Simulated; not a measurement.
# SbAs (R-3m): convergence with smearing width

Aim: find how far smearing width must go before the results for SbAs settle, at PBE. This setting moves, with any that are tied to it; all else stays.

Everything below comes from runs of the program. Logs are shortened: lines on timing, memory, paths and dates and some standing lists are left out, and cuts for length are marked.

**1. The structure**

It takes space group R-3m (No. 166, trigonal). The conventional cell has a = 4.025 Å, b = 4.025 Å, c = 10.837 Å, α = 90.00°, β = 90.00°, γ = 120.00°. Sb (site symmetry -3m) is surrounded by 6 As at 2.94 Å. As (site symmetry -3m) is surrounded by 6 Sb at 2.94 Å.

Measurements of this composition are mostly on another form, of space group No. 160.

**2. With smearing width 0.3 eV**

Input file input.yaml:

```yaml
crystal:
  lattice:
    - [2.01275, 1.1620617543, 3.6123333333]
    - [-2.01275, 1.1620617543, 3.6123333333]
    - [0.0, -2.3241235086, 3.6123333333]
  atoms:
    - { symbol: Sb, position: [0.5, 0.5, 0.5] }
    - { symbol: As, position: [0.0, 0.0, 0.0] }
kpoints:
  mp_grid: { grid: [8, 8, 8] }
scf:
  occupations: { method: fermi_dirac, width: 0.3 }
hamiltonian:
  xc: pbe
  pseudopotentials: { kind: all_electron, lapw: { basis_error: 0.001 } }
output:
  forces: true
  stress: true
  eigenvalues: true
```

Potentials or basis: all-electron LAPW, scalar-relativistic.

On the command line:

```sh
$ dft run input.yaml --threads 1 --pin off --max-ram 3072MiB --backend cpu --events-out ev --progress --plain --runs-dir out
```

It took 17 s on 1 thread of Intel Xeon at 2.70GHz, shared host; peak memory 0.4 GiB.

Results:

```
Free energy            : -237892.1091 eV
Pressure               : -0.6 GPa
Band gap on the k mesh : none (metal or under the smearing width)
```

**3. With smearing width 0.2 eV**

Changes to input.yaml since step 2:

```diff
@@ -11,3 +11,3 @@
 scf:
-  occupations: { method: fermi_dirac, width: 0.3 }
+  occupations: { method: fermi_dirac, width: 0.2 }
 hamiltonian:
```

Potentials or basis: all-electron LAPW, scalar-relativistic.

On the command line:

```sh
$ dft run input.yaml --threads 1 --pin off --max-ram 3072MiB --backend cpu --events-out ev --progress --plain --runs-dir out
```

Wall time 18 s (1 thread of Intel Xeon at 2.70GHz, shared host); peak memory 0.4 GiB.

Results:

| Item | Value |
| --- | --- |
| Free energy | -237892.0299 eV |
| Pressure | -0.9 GPa |
| Band gap on the k mesh | none (metal or under the smearing width) |

**4. With smearing width 0.15 eV**

Changes to input.yaml since step 3:

```diff
@@ -11,3 +11,3 @@
 scf:
-  occupations: { method: fermi_dirac, width: 0.2 }
+  occupations: { method: fermi_dirac, width: 0.15 }
 hamiltonian:
```

On the command line:

```sh
$ dft run input.yaml --threads 1 --pin off --max-ram 3072MiB --backend cpu --events-out ev --progress --plain --runs-dir out
```

Wall time 22 s (1 thread of Intel Xeon at 2.70GHz, shared host); peak memory 0.4 GiB.

Results:

| Property | Result |
| --- | --- |
| Free energy | -237892.0029 eV |
| Pressure | -1.1 GPa |
| Band gap on the k mesh | none (metal or under the smearing width) |

**5. With smearing width 0.1 eV**

Changes to input.yaml since step 4:

```diff
@@ -11,3 +11,3 @@
 scf:
-  occupations: { method: fermi_dirac, width: 0.15 }
+  occupations: { method: fermi_dirac, width: 0.1 }
 hamiltonian:
```

On the command line:

```sh
$ dft run input.yaml --threads 1 --pin off --max-ram 3072MiB --backend cpu --events-out ev --progress --plain --runs-dir out
```

Wall time 16 s (1 thread of Intel Xeon at 2.70GHz, shared host); peak memory 0.4 GiB.

Results:

- Free energy: -237891.9842 eV
- Pressure: -1.1 GPa
- Band gap on the k mesh: none (metal or under the smearing width)

**6. With smearing width 0.05 eV**

Changes to input.yaml since step 5:

```diff
@@ -11,3 +11,3 @@
 scf:
-  occupations: { method: fermi_dirac, width: 0.1 }
+  occupations: { method: fermi_dirac, width: 0.05 }
 hamiltonian:
```

Potentials or basis: all-electron LAPW, scalar-relativistic.

On the command line:

```sh
$ dft run input.yaml --threads 1 --pin off --max-ram 3072MiB --backend cpu --events-out ev --progress --plain --runs-dir out
```

It took 30 s on 1 thread of Intel Xeon at 2.70GHz, shared host; peak memory 0.39 GiB.

What came out:

```
Free energy            : -237891.9733 eV
Pressure               : -1.2 GPa
Band gap on the k mesh : none (metal or under the smearing width)
```

**7. With smearing width 0.025 eV**

Changes to input.yaml since step 6:

```diff
@@ -11,3 +11,3 @@
 scf:
-  occupations: { method: fermi_dirac, width: 0.05 }
+  occupations: { method: fermi_dirac, width: 0.025 }
 hamiltonian:
```

On the command line:

```sh
$ dft run input.yaml --threads 1 --pin off --max-ram 3072MiB --backend cpu --events-out ev --progress --plain --runs-dir out
```

Run time: 13 s. Hardware: 1 thread of Intel Xeon at 2.70GHz, shared host; peak memory 0.39 GiB.

It converged, with:

| Item | Value |
| --- | --- |
| Free energy | -237891.9709 eV |
| Pressure | -1.3 GPa |
| Band gap on the k mesh | none (metal or under the smearing width) |

**8. With smearing width 0.01 eV**

Changes to input.yaml since step 7:

```diff
@@ -11,3 +11,3 @@
 scf:
-  occupations: { method: fermi_dirac, width: 0.025 }
+  occupations: { method: fermi_dirac, width: 0.01 }
 hamiltonian:
```

Potentials or basis: all-electron LAPW, scalar-relativistic.

On the command line:

```sh
$ dft run input.yaml --threads 1 --pin off --max-ram 3072MiB --backend cpu --events-out ev --progress --plain --runs-dir out
```

Standard output:

```text
Warning: RAYON_NUM_THREADS=1 ignored (pool sized by the plan → 1); use --threads N
LAPW: plane waves up to 7.329 Å⁻¹, error target 1.0e-3 eV per atom; small_component_spin mean_spin; As in spheres of 1.424 Å, 23 of its electrons in bands, Dirac shells []; Sb in spheres of 1.520 Å, 23 of its electrons in bands, Dirac shells [] (how accurate: hamiltonian.pseudopotentials.lapw.basis_error, Limitations)
Engine: dft, x86_64-unknown-linux-gnu
Pseudopotentials: kind: all_electron
Pseudopotential: Sb, LAPW, valence charge 23, lapw/all_electron/scalar/gaussian/Sb, Koelling and Harmon's equation, gaussian nucleus
Pseudopotential: As, LAPW, valence charge 23, lapw/all_electron/scalar/gaussian/As, Koelling and Harmon's equation, gaussian nucleus
Functional definition: PBE
  parameter kappa = 0.804
  parameter beta = 0.06672455060314922
  exchange = pbe_x(kappa = kappa, mu = beta*pi^2/3)
  correlation = pbe_c(beta = beta)
Crystal: 2 atoms, lattice volume = 50.694 Å³
Basis set: ecut = 204.65436472061575 eV, 339 PW (Γ), FFT grids on a1−a3, a2−a3, a3, exchange–correlation at level 2
Bands: 28, of which v1, the nominal top of the filled ones, is band 23 counted from 1 (22 counted from 0)
Symmetry: 12 space group operations
Space group: R-3m (ITA 166), of the structure as read, at distance tolerance 3.7e-5 Å
k-points: 65 of 512
Non-local potential: Sb, projectors of the file, none
Non-local potential: As, projectors of the file, none
Initial density: superposition of atomic densities (chi_scale 0.1, normalization cell, long waves kept (reshape's long-wave potential 0.00 eV rms))
Initial wavefunctions: plane waves of lowest kinetic energy (no species holds an atomic orbital)
Functional: x = pbe(κ = 0.804, μ = 0.2195149727645171), c = pbe(β = 0.06672455060314922)
iter 1 solved again at ethr=6.52e-4 eV; its pass at ethr=1.00e-1 eV (dr2=3.00e-1 eV) is discarded
SCF iter   1: F=—  HF=-237892.040198 eV  |F-HF|=—  |Δ(HF+E_count)|=         —  Δρ=1.76e-2  dr2=3.00e-1  ethr=6.52e-4  ⟨swp⟩=2.2  Hψ=11533  notcnv=0
preconditioner: auto → LDOS  [insulator: Δε(μ)=0.035 eV  Ē_g=10.157 eV  σ=0.010 eV  W_gap=0.67  n_scr=14 (ndim 8)  ℏωp=16.5 eV  f_vac=0.013  D(μ)=1.66/eV (n_scr^D=14)  ε∞_Penn≈3.6  β→1.0]
iter 2 solved again at ethr=2.84e-5 eV; its pass at ethr=6.52e-4 eV (dr2=1.31e-2 eV) is discarded
SCF iter   2: F=—  HF=-237891.971632 eV  |F-HF|=—  |Δ(HF+E_count)|=   6.86e-2  Δρ=3.99e-3  dr2=1.31e-2  ethr=2.84e-5  ⟨swp⟩=2.0  Hψ=9697  notcnv=0
SCF iter   3: F=—  HF=-237891.975419 eV  |F-HF|=—  |Δ(HF+E_count)|=   3.79e-3  Δρ=6.16e-4  dr2=3.72e-4  ethr=2.84e-5  ⟨swp⟩=2.6  Hψ=5770  notcnv=0
SCF iter   4: F=—  HF=-237891.970440 eV  |F-HF|=—  |Δ(HF+E_count)|=   4.98e-3  Δρ=2.90e-4  dr2=2.28e-5  ethr=8.08e-7  ⟨swp⟩=2.9  Hψ=5693  notcnv=0
SCF iter   5: F=—  HF=-237891.970423 eV  |F-HF|=—  |Δ(HF+E_count)|=   1.72e-5  Δρ=8.71e-5  dr2=3.28e-6  ethr=4.96e-8  ⟨swp⟩=3.0  Hψ=5714  notcnv=0
SCF iter   6: F=—  HF=-237891.970426 eV  |F-HF|=—  |Δ(HF+E_count)|=   3.48e-6  Δρ=3.56e-5  dr2=6.24e-7  ethr=7.13e-9  ⟨swp⟩=3.0  Hψ=5684  notcnv=0
SCF iter   7: F=-237891.970428 eV  HF=-237891.970428 eV  |F-HF|=3.93e-8  |Δ(HF+E_count)|=   1.32e-6  Δρ=7.16e-6  dr2=2.90e-8  ethr=1.36e-9  ⟨swp⟩=3.0  Hψ=5716  notcnv=0
SCF 1 converged in 7 iterations: F = -237891.970428 eV  dr2 = 2.90e-8
SCF converged after 7 iterations
Free energy (F): -237891.970428 eV
Harris-Foulkes:  -237891.970428 eV  (|F-HF|=3.93e-8)
Internal energy: -237891.970215 eV  (E = F + TS)
E sigma→0 (E₀):  -237891.970322 eV
Entropy (-TS):   -0.000212 eV (-0.106 meV/atom)
Fermi energy:    12.144103 eV
--- Per-component energies (eV) ---
  E_band       = -2161.958425
  E_kinetic    = 248766.268420
  E_xc         = -6925.028552
  E_electrostatic = -479733.210083  (all electrons and nuclei)
  E_smearing   = -0.000212  (= −TS)
  E_closure    = 0.000000  (closes the sum)
  E_atoms      = -237883.323395  (free atoms, spherical and without spin; not in F)
  Σ components = -237891.970428   (vs F -237891.970428, Δ=0.00e0)
  Basis errors (estimates in eV, not in F): energy 3.5e-4 per atom: plane waves 3.2e-4 (1.8e-4 summed), levels above the bands 7.3e-261, relativity 2.5e-8, radial functions 3.5e-5, core shells 8.8e-10; eigenvalues (radial functions only) 4.0e-6; not estimated: angular momenta, meshes, grids; target (lapw.basis_error) 1.0e-3; muffin-tin radii As 1.424 Å, Sb 1.520 Å
--- Forces (eV/Å), atoms counted from 1 ---
  atom   1  Sb    -0.00000000    -0.00000000    -0.00000000
  atom   2  As    -0.00000000     0.00000000     0.00000000
  max |Σ_I F_I| component: 4.21e-30 eV/Å
--- Stress (GPa, compression-positive) ---
        0.029077      -0.000000      -0.000000
       -0.000000       0.029077      -0.000000
       -0.000000      -0.000000      -3.830624
  P = ⅓ Tr σ = -1.2575 GPa (-12.575 kbar)
--- Band table (eV; the first three rows and the last of 65) ---
  k-point 0: bands = ["-173.1174", "-132.3451", "-116.5027", "-116.4825", "-116.4825", "-85.3162", "-85.3127", "-85.3127", "-23.5285", "-23.5253", "-23.5253", "-23.5082", "-23.5082", "-17.1163", "-17.1115", "-17.1115", "-17.1106", "-17.1106", "-1.2045", "6.9848", "9.7016", "10.8787", "10.8787", "15.7053", "15.7053", "16.1461", "16.9405", "18.0894"]
  k-point 1: bands = ["-173.1174", "-132.3451", "-116.5027", "-116.4825", "-116.4825", "-85.3162", "-85.3127", "-85.3127", "-23.5284", "-23.5252", "-23.5252", "-23.5082", "-23.5080", "-17.1155", "-17.1116", "-17.1112", "-17.1109", "-17.1102", "-1.0176", "6.3418", "9.8563", "10.8743", "11.0005", "14.9282", "14.9627", "15.3454", "17.4310", "17.7457"]
  k-point 2: bands = ["-173.1174", "-132.3451", "-116.5027", "-116.4825", "-116.4825", "-85.3162", "-85.3127", "-85.3127", "-23.5281", "-23.5251", "-23.5251", "-23.5081", "-23.5075", "-17.1152", "-17.1125", "-17.1113", "-17.1109", "-17.1069", "-0.4657", "4.9443", "10.0883", "10.9208", "11.3005", "13.5153", "13.7042", "14.1364", "17.8541", "18.8256"]
  k-point 64: bands = ["-173.1174", "-132.3451", "-116.5027", "-116.4825", "-116.4825", "-85.3162", "-85.3127", "-85.3127", "-23.5281", "-23.5245", "-23.5245", "-23.5080", "-23.5080", "-17.1142", "-17.1142", "-17.1141", "-17.1077", "-17.1077", "0.9070", "1.9361", "11.6688", "11.6688", "12.4932", "12.4932", "12.6063", "13.4131", "20.7597", "21.5219"]
```

It took 23 s on 1 thread of Intel Xeon at 2.70GHz, shared host; peak memory 0.39 GiB.

Results:

- Free energy: -237891.9704 eV
- Pressure: -1.3 GPa
- Band gap on the k mesh: none (metal or under the smearing width)

**9. Result**

```csv
smearing width,"energy less the tightest run, at zero smearing (meV/atom)",pressure (GPa),SCF cycles,CPU time (s),peak memory (GiB)
0.3 eV,2.72,-0.65,7,17,0.4
0.2 eV,1.35,-0.95,7,18,0.4
0.15 eV,0.82,-1.05,7,22,0.4
0.1 eV,0.47,-1.14,7,16,0.4
0.05 eV,0.23,-1.22,10,30,0.39
0.025 eV,0.01,-1.25,7,13,0.39
0.01 eV,0.00,-1.26,7,23,0.39
```

Against the tightest run, the energy stays within 1 meV/atom from 0.15 eV on; the pressure stays within 0.1 GPa from 0.05 eV on. Narrower smearing needs a denser k mesh, so at a fixed mesh the narrowest width isn't the most accurate. The tightest run that finished is the yardstick and may itself not be fully converged.
